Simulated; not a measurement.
# ZrO2 (Pca2_1): relaxation of cell and atoms with BLYP+D3(BJ)

Aim: the relaxation of cell and atoms of ZrO2 with BLYP+D3(BJ).

Everything below comes from runs of the program. Logs are shortened: lines on timing, memory, paths and dates and some standing lists are left out, and cuts for length are marked.

## Step 1: The structure

Symmetry: Pca2_1, No. 29, orthorhombic system. The conventional cell has a = 5.260 Å, b = 5.068 Å, c = 5.077 Å, α = 90.00°, β = 90.00°, γ = 90.00°. Zr (site symmetry 1) has 7 O at 2.05 to 2.26 Å as nearest neighbours. O (site symmetry 1) is surrounded by 4 Zr at 2.11 to 2.26 Å. O (site symmetry 1) has 3 Zr at 2.05 to 2.15 Å as nearest neighbours.

Measurements of this composition are mostly on another form, of space group No. 14.

## Step 2: Relaxation of cell and atoms, BLYP+D3(BJ)

File input.yaml:

```yaml
crystal:
  lattice:
    - [5.26, 0.0, 0.0]
    - [0.0, 5.068, 0.0]
    - [0.0, 0.0, 5.077]
  atoms:
    - { symbol: Zr, position: [0.53, 0.733, 0.25] }
    - { symbol: Zr, position: [0.47, 0.267, 0.75] }
    - { symbol: Zr, position: [0.03, 0.267, 0.25] }
    - { symbol: Zr, position: [0.97, 0.733, 0.75] }
    - { symbol: O, position: [0.729, 0.463, 0.5] }
    - { symbol: O, position: [0.271, 0.537, 0.0] }
    - { symbol: O, position: [0.229, 0.537, 0.5] }
    - { symbol: O, position: [0.771, 0.463, 0.0] }
    - { symbol: O, position: [0.861, 0.932, 0.394] }
    - { symbol: O, position: [0.139, 0.068, 0.894] }
    - { symbol: O, position: [0.361, 0.068, 0.394] }
    - { symbol: O, position: [0.639, 0.932, 0.894] }
hamiltonian:
  xc: blyp
  pseudopotentials: { kind: paw }
  dispersion: d3bj
kpoints:
  mp_grid: { grid: [5, 5, 5] }
scf:
  occupations: { method: fermi_dirac, width: 0.05 }
output:
  forces: true
  stress: true
  eigenvalues: true
relax:
  f_tol: 0.01
  max_steps: 40
  cell: { stress_tol: 0.05 }
```

Potentials or basis: built-in PAW.

Run with:

```sh
dft run input.yaml --threads 4 --pin off --max-ram 11264MiB --backend cpu --events-out ev --progress --plain --runs-dir out
```

The log of the run:

```text
Warning: RAYON_NUM_THREADS=4 ignored (pool sized by the plan → 4); use --threads N
Engine: dft, aarch64-unknown-linux-gnu
Pseudopotentials: kind: paw
Pseudopotential: Zr, paw, valence charge 12, recommended cutoff 420 eV (normal), Zr.paw
Pseudopotential: O, paw, valence charge 6, recommended cutoff 420 eV (normal), O.paw
Functional definition: BLYP
  parameter beta = 0.0042
  parameter a = 0.04918
  parameter b = 0.132
  parameter c = 0.2533
  parameter d = 0.349
  exchange = b88_x(beta = beta)
  correlation = lyp_c(a = a, b = b, c = c, d = d)
Crystal: 12 atoms, lattice volume = 135.341 Å³
Basis set: ecut = 420 eV, 2629 PW (Γ), exchange–correlation on 72×72×72 points (8 copies of the dense FFT grid, shifted against one another)
Bands: 60, of which v1, the nominal top of the filled ones, is band 48 counted from 1 (47 counted from 0)
Symmetry: 4 space group operations
Space group: Pca21 (ITA 29), of the structure as read, at distance tolerance 5.1e-5 Å
k-points: 27 of 125 (time reversal used)
Non-local potential: Zr, projectors of the file, l = 0: 3, l = 1: 2, l = 2: 2, l = 3: 2
Non-local potential: O, projectors of the file, l = 0: 2, l = 1: 2, l = 2: 1
PAW form: soft (Blöchl's): semilocal exchange-correlation on the pseudo side does not see the compensation charge
PAW frozen core: Zr, regenerated for the run's functional, and the local potential with it (the file was generated under x = pbe(κ = 0.804, μ = 0.2195149727645171), c = pbe(β = 0.06672455060314922))
PAW frozen core: O, regenerated for the run's functional, and the local potential with it (the file was generated under x = pbe(κ = 0.804, μ = 0.2195149727645171), c = pbe(β = 0.06672455060314922))
[... 129 lines left out ...]
  E_closure    = 0.000000  (closes the sum)
  Σ components = -21370.346204   (vs F -21370.346204, Δ=0.00e0)
--- Forces (eV/Å), atoms counted from 1 ---
  atom   1  Zr    -0.00020807    -0.00044742    -0.00005713
  atom   2  Zr     0.00020807     0.00044742    -0.00005713
  atom   3  Zr    -0.00020807     0.00044742    -0.00005713
  atom   4  Zr     0.00020807    -0.00044742    -0.00005713
  atom   5  O     -0.00041373    -0.00049846    -0.00056505
  atom   6  O      0.00041373     0.00049846    -0.00056505
  atom   7  O     -0.00041373     0.00049846    -0.00056505
  atom   8  O      0.00041373    -0.00049846    -0.00056505
  atom   9  O      0.00006628    -0.00086551     0.00062812
  atom  10  O     -0.00006628     0.00086551     0.00062812
  atom  11  O      0.00006628     0.00086551     0.00062812
  atom  12  O     -0.00006628    -0.00086551     0.00062812
  max |Σ_I F_I| component: 2.38e-5 eV/Å
--- Stress (GPa, compression-positive) ---
        0.010998       0.000000       0.000000
        0.000000       0.000520       0.000000
        0.000000       0.000000       0.009228
  P = ⅓ Tr σ = 0.0069 GPa (0.069 kbar)
--- Band table (eV; the first three rows and the last of 27) ---
  k-point 0: bands = ["-36.4204", "-36.3655", "-36.3640", "-36.3608", "-14.9209", "-14.9187", "-14.8973", "-14.5345", "-14.4632", "-14.4362", "-14.4315", "-14.4017", "-14.3870", "-14.2713", "-14.2533", "-14.2466", "-6.2406", "-5.1791", "-5.0120", "-5.0036", "-4.3444", "-4.3255", "-4.2805", "-4.0961", "6.3211", "6.4388", "6.5383", "6.8825", "7.0823", "7.1218", "8.4054", "8.4470", "8.5139", "8.6177", "8.9633", "9.0903", "9.3560", "9.4078", "9.4968", "9.8439", "9.8861", "10.1873", "10.3034", "10.4153", "10.5868", "11.0788", "11.2015", "11.3264", "15.7425", "15.7447", "15.9334", "16.2256", "16.2552", "16.5588", "16.7015", "17.0063", "17.1789", "17.6397", "17.6553", "17.7416"]
  k-point 1: bands = ["-36.4147", "-36.3665", "-36.3653", "-36.3641", "-14.8778", "-14.8708", "-14.8691", "-14.5768", "-14.4748", "-14.4534", "-14.4464", "-14.4020", "-14.3640", "-14.3029", "-14.2864", "-14.2672", "-6.0774", "-5.1551", "-5.0202", "-4.9859", "-4.4575", "-4.3207", "-4.2856", "-4.1624", "6.4430", "6.4915", "6.7168", "6.9716", "7.1648", "7.4840", "8.1583", "8.2224", "8.4371", "8.5967", "8.7456", "9.1600", "9.2261", "9.3057", "9.3897", "9.8735", "9.9981", "10.0792", "10.3145", "10.4611", "10.4949", "11.0235", "11.1459", "11.2331", "15.5333", "15.7531", "15.9163", "16.1572", "16.3974", "16.6368", "16.6987", "16.7512", "17.3773", "17.7646", "17.7725", "17.7903"]
  k-point 2: bands = ["-36.3998", "-36.3814", "-36.3649", "-36.3644", "-14.7912", "-14.7749", "-14.7500", "-14.6823", "-14.5714", "-14.5024", "-14.4324", "-14.4295", "-14.3493", "-14.3334", "-14.3222", "-14.3001", "-5.6582", "-5.1800", "-5.1000", "-5.0486", "-4.5092", "-4.3332", "-4.3102", "-4.2977", "6.5487", "6.7711", "7.2256", "7.2950", "7.6076", "7.7101", "7.7888", "7.7977", "7.9729", "8.6311", "8.6734", "8.8287", "9.1176", "9.3754", "9.4424", "9.4757", "9.4963", "9.9124", "10.4182", "10.5020", "10.8652", "11.0078", "11.0672", "11.0962", "15.3483", "15.5422", "15.8210", "15.9690", "16.6557", "16.7197", "16.7239", "16.7706", "17.6720", "17.7697", "17.8404", "17.8487"]
  k-point 26: bands = ["-36.3839", "-36.3787", "-36.3748", "-36.3728", "-14.8949", "-14.8780", "-14.8592", "-14.8300", "-14.4139", "-14.3893", "-14.3633", "-14.3489", "-14.3297", "-14.3163", "-14.3021", "-14.2924", "-5.4524", "-5.3434", "-5.2787", "-5.2500", "-4.3498", "-4.2919", "-4.2815", "-4.2065", "7.1195", "7.3055", "7.3611", "7.4066", "7.5235", "7.5690", "7.6825", "7.8194", "8.4646", "8.6838", "8.8273", "8.8792", "9.1471", "9.2565", "9.3924", "9.6333", "9.7788", "9.8817", "9.9105", "10.0936", "10.3585", "10.5606", "10.6085", "10.7655", "15.2810", "15.5321", "15.5395", "15.7690", "16.2391", "16.3888", "16.4969", "16.6780", "17.1072", "17.3799", "17.4718", "17.7777"]
--- Relaxed structure (7 steps of the walk, 7 accepted, 2 SCFs on fresh bases) ---
  F+E_penalty+E_count = -21370.34620431 eV   max|allowed force component| = 8.655e-4 eV/Å   (the final SCF, on the basis selected at the relaxed cell)
  cell:  # Å, volume = 137.6665 Å³
    - [5.30029329315839, 0.0, 0.0]
    - [0.0, 5.082684373999796, 0.0]
    - [0.0, 0.0, 5.110169687051339]
  atoms:
    - { symbol: Zr, position: [0.5308412973737959, 0.7335008817173578, 0.2520538141893909] }
    - { symbol: Zr, position: [0.4691587026262042, 0.2664991182826423, 0.752053814189391] }
    - { symbol: Zr, position: [0.03084129737379593, 0.2664991182826423, 0.2520538141893909] }
    - { symbol: Zr, position: [0.9691587026262042, 0.7335008817173578, 0.752053814189391] }
    - { symbol: O, position: [0.7306900186722327, 0.4615423003642808, 0.5003405219142647] }
    - { symbol: O, position: [0.2693099813277674, 0.5384576996357194, 0.00034052191426468586] }
    - { symbol: O, position: [0.23069001867223263, 0.5384576996357194, 0.5003405219142647] }
    - { symbol: O, position: [0.7693099813277676, 0.4615423003642808, 0.00034052191426468586] }
    - { symbol: O, position: [0.8668719838448399, 0.9312329508435039, 0.39160566389634444] }
    - { symbol: O, position: [0.13312801615516043, 0.06876704915649641, 0.8916056638963445] }
    - { symbol: O, position: [0.36687198384483954, 0.06876704915649641, 0.39160566389634444] }
    - { symbol: O, position: [0.6331280161551605, 0.9312329508435039, 0.8916056638963445] }
```

Run time: 62 s. Hardware: 4 threads of Arm Neoverse V1, shared host; peak memory 0.55 GiB.

What came out:

- Free energy: -21370.3462 eV
- Relaxed volume: 11.47 Å³/atom
- Relaxed cell: a = 5.300 Å, b = 5.083 Å, c = 5.110 Å, α = 90.00°, β = 90.00°, γ = 90.00°
- Space group after relaxing (to 0.05 Å): Pca2_1 (No. 29)
- Energy gained by relaxing: 4.3 meV/atom
- Ionic steps: 9
- Pressure after relaxing: 0.0 GPa
- Band gap on the k mesh: 3.92 eV, indirect (least direct gap 4.08 eV)

The path:
```csv
step,energy change (eV),largest force (eV/Å),volume (Å³)
1,0.0000,0.2715,135.34
2,-0.0282,0.1086,138.29
3,-0.0349,0.0935,137.84
4,-0.0374,0.0918,137.44
5,-0.0392,0.0243,137.48
6,-0.0390,0.0037,137.56
7,-0.0515,0.0039,137.56
8,-0.0510,0.0011,137.67
9,-0.0516,0.0011,137.67
```

Final structure:
```yaml
crystal:
  lattice:
    - [5.30029, 0.00000, 0.00000]
    - [0.00000, 5.08268, 0.00000]
    - [0.00000, 0.00000, 5.11017]
  atoms:
    - { symbol: Zr, position: [0.53084, 0.73350, 0.25205] }
    - { symbol: Zr, position: [0.46916, 0.26650, 0.75205] }
    - { symbol: Zr, position: [0.03084, 0.26650, 0.25205] }
    - { symbol: Zr, position: [0.96916, 0.73350, 0.75205] }
    - { symbol: O, position: [0.73069, 0.46154, 0.50034] }
    - { symbol: O, position: [0.26931, 0.53846, 0.00034] }
    - { symbol: O, position: [0.23069, 0.53846, 0.50034] }
    - { symbol: O, position: [0.76931, 0.46154, 0.00034] }
    - { symbol: O, position: [0.86687, 0.93123, 0.39161] }
    - { symbol: O, position: [0.13313, 0.06877, 0.89161] }
    - { symbol: O, position: [0.36687, 0.06877, 0.39161] }
    - { symbol: O, position: [0.63313, 0.93123, 0.89161] }
```

Levels at points of the mesh, in eV from the valence-band top:
```csv
k point,band 44,band 45,band 46,band 47,band 48,band 49,band 50,band 51,band 52,band 53
"(0.00, 0.00, 0.00)",-0.91,-0.74,-0.25,-0.12,0.00,4.42,4.42,4.61,4.90,4.93
```

Caveat: odd divisions of the mesh miss points on the zone boundary, where band edges often lie, so the gap on the mesh can be too wide; the plane-wave basis is chosen anew once the cell has moved, so the energies of steps on either side of that aren't comparable; the pressure holds a Pulay correction of +0.8 GPa for the finite cutoff; the PAW data sets come from PBE, with cores solved anew for the run's functional, which leaves a small shift of forces and pressure. A k mesh can miss the band edges.
